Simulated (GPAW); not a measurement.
Runs of GPAW 26.7.0 on NaCl. The structure is cubic, space group Fm-3m (No. 225). Conventional cell: a = 5.588 Å, b = 5.588 Å, c = 5.588 Å, α = 90.00°, β = 90.00°, γ = 90.00°. Around Cl (site symmetry m-3m) lie 6 Na at 2.79 Å. Na (site symmetry m-3m) is surrounded by 6 Cl at 2.79 Å. The cell is a database's computed one.

```csv
task,level,potentials or basis,cell,k mesh,cutoff (eV),smearing,maxiter,response ecut,response k mesh,response bands,kernels,gap on the mesh (eV),pressure (GPa)
single point,PBEsol,"PAW data sets generated in the run's folder for this functional, pw","atoms moved at random, drawn with an rms of 0.05 Å",8 × 8 × 8,800,fermi-dirac 0.05 eV,150,-,-,-,-,5.04,0.3
dielectric tensor,LDA,"the program's PAW data sets (release 1.2.1) made for this functional, pw",as given,7 × 7 × 7,600,fermi-dirac 0.001 eV,150,80 eV,21 × 21 × 21,27,"["RPA", "LR0.3", "Bootstrap"]",4.80,-
relaxation of cell and atoms,PBEsol,"PAW data sets generated in the run's folder for this functional, pw",relaxed to 2 GPa,8 × 8 × 8,800,fermi-dirac 0.05 eV,150,-,-,-,-,(a),2.1
single point,LDA,"the program's PAW data sets (release 1.2.1) made for this functional, pw",as given,7 × 7 × 7,600,fermi-dirac 0.05 eV,120,-,-,-,-,4.80,-1.8
relaxation of cell and atoms,PBEsol,"PAW data sets generated in the run's folder for this functional, pw",relaxed to 20 GPa,8 × 8 × 8,800,fermi-dirac 0.05 eV,150,-,-,-,-,6.68,20.0
relaxation of cell and atoms,PBEsol,"PAW data sets generated in the run's folder for this functional, pw",relaxed to 10 GPa,8 × 8 × 8,800,fermi-dirac 0.05 eV,150,-,-,-,-,6.01,10.0
```

Alike in all rows: no spin polarisation.

Question: Fill in the values left out.

Answer: (a) 5.28.

Caveats: the real-space grid changes only in steps as the cell moves (some runs); the long-wavelength limit can be off by a per cent or two (some runs); an odd mesh through Γ misses points on the zone boundary, where band edges often lie (some runs); the cutoff is short for stress and forces, so pressures can be off by a GPa or more (some runs).

Runs at the PBE level aren't shown here.

Cost: 6 timed runs behind this (inputs of 2 atoms) took 4.9 s to 5 min of wall time each (median 80 s), on one thread of various Arm Neoverse and Intel Xeon processors. For example: LDA single point, 4.9 s; PBEsol cell relaxation (3 runs), 58 to 81 s each; PBEsol single point, 4 min. Each time covers all that its run computed. The hosts were shared with other jobs, which can slow a run.
